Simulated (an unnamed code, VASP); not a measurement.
## Two plane-wave programs on GaAs

```
CELL_PARAMETERS angstrom
4.17068 0.00000 0.00000
-2.08534 3.61191 0.00000
0.00000 0.00000 6.61437
ATOMIC_POSITIONS crystal
Ga 0.33333 0.66667 0.99761
Ga 0.66667 0.33333 0.49761
As 0.33333 0.66667 0.37639
As 0.66667 0.33333 0.87639
```

Change from the starting cell: biaxial strain in the a-b plane, c and atoms relaxed: +3.0 %.

Alike in both runs: functional PBE; k mesh 12 × 12 × 6; occupations gaussian, width 0.02 eV; no spin polarisation.

The unnamed code relaxed the structure, and its values are those at the end. VASP's run is a single point on that final structure, the one shown.

|  | VASP | unnamed code |
| --- | --- | --- |
| version | VASP 6.6.1 | unnamed code |
| potentials or method | VASP PAW PBE potentials, release 64 (Ga_d, As) | scalar-relativistic, plane waves, PAW |
| plane-wave cutoff (eV) | 520 | 420 |
| valence electrons in the cell | 36 | 56 |

VASP gave:

- gap on the k mesh at the Fermi level (eV): 0.05
- least direct gap on the mesh (eV): 0.05
- pressure (GPa): -2.4

Q: What did the unnamed code give for the same quantities?

A: gap on the k mesh at the Fermi level (eV): 0.05; least direct gap on the mesh (eV): 0.05; pressure (GPa): -2.6.

The two sets of potentials don't hold the same shells in valence.

A k mesh can miss the band edges.

Run times:

- unnamed code: 115 s of wall time on 1 thread of an Intel Xeon Platinum 8488C (Sapphire Rapids), started by `dft run input.yaml --threads 1 --pin off --max-ram 2560MiB --backend cpu --events-out ev --progress --plain --runs-dir out`.

Each run was timed once on a shared host, so it is rough. The unnamed code's time covers its whole relaxation, of 5 steps. The unnamed code was a development build. These times show the scale of the cost.
